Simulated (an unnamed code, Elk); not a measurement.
Ti: computed DOS

```cif
data_structure
_symmetry_space_group_name_H-M 'P6_3/mmc'
_symmetry_Int_Tables_number 194
_cell_length_a 2.9500
_cell_length_b 2.9500
_cell_length_c 4.6860
_cell_angle_alpha 90.000
_cell_angle_beta 90.000
_cell_angle_gamma 120.000
_cell_volume 35.32
loop_
_atom_site_label
_atom_site_type_symbol
_atom_site_symmetry_multiplicity
_atom_site_Wyckoff_symbol
_atom_site_fract_x
_atom_site_fract_y
_atom_site_fract_z
_atom_site_occupancy
Ti1 Ti 2 c 0.33333 0.66667 0.25000 1
```

The runs use the primitive cell with vectors (2.950, 0.000, 0.000), (-1.475, 2.555, 0.000), (0.000, 0.000, 4.686) Å, to which the k mesh refers.

The cell is COD entry 9008517, as deposited and not checked against the literature; nothing was relaxed.

These are results of DFT, PBE, all-electron APW+lo, Dirac cores, scalar-relativistic bands (Elk 11.2.3 with local patches), not measurements.

Sampling and basis: a Γ-centred 13×13×7 k mesh, Fermi–Dirac smearing of 0.0816 eV, R·Kmax = 8 on the mean sphere radius, lmax = 10, no spin polarisation; the unnamed code's LAPW agrees with Elk's plain run of this crystal in finding no gap (where the two part, Elk's levels and gaps are left out).

States per eV and cell, averaged over 0.6 eV, from -5.5 to 3.5 eV, with energies (bin centres) from the Fermi level; empty bins are left out. The partial columns, the largest 5 alone, are parts inside the muffin-tin spheres by angular momentum, or the part between the spheres (interstitial), summed over atoms of an element.

```tsv
E (eV)	total	Ti d	interstitial	Ti p	Ti s	Ti f
-5.3	0.17	0.00	0.11	0.01	0.06	0.00
-4.8	0.27	0.01	0.17	0.01	0.08	0.00
-4.2	0.36	0.02	0.22	0.03	0.10	0.00
-3.6	0.51	0.05	0.30	0.04	0.12	0.00
-3.0	0.89	0.19	0.47	0.07	0.16	0.00
-2.4	1.77	0.66	0.81	0.10	0.21	0.00
-1.9	2.49	1.25	0.98	0.12	0.13	0.00
-1.3	2.50	1.45	0.86	0.14	0.04	0.01
-0.7	3.39	2.03	1.09	0.23	0.03	0.01
-0.1	2.18	1.45	0.60	0.12	0.01	0.01
0.5	4.26	3.06	0.97	0.19	0.02	0.02
1.0	4.57	3.46	0.89	0.18	0.02	0.02
1.6	2.44	2.03	0.34	0.05	0.00	0.01
2.2	2.36	2.10	0.22	0.02	0.00	0.01
2.8	3.58	3.29	0.24	0.02	0.01	0.01
3.3	4.96	4.64	0.26	0.04	0.02	0.01
```

(1) Which of the resolved shells contributes most within 0.3 eV of the Fermi level?

(2) Where is the centre of the filled Ti d states between -15 eV and the top of the filled states?

## Answers

(1) Ti d, with 69 % of all states there; Ti p follows with 5 %.

(2) -1.26 eV from the Fermi level.

Wall time with 2 atoms in the input: unnamed code, 16 s, on one thread (processor not recorded). The unnamed code was a development build.
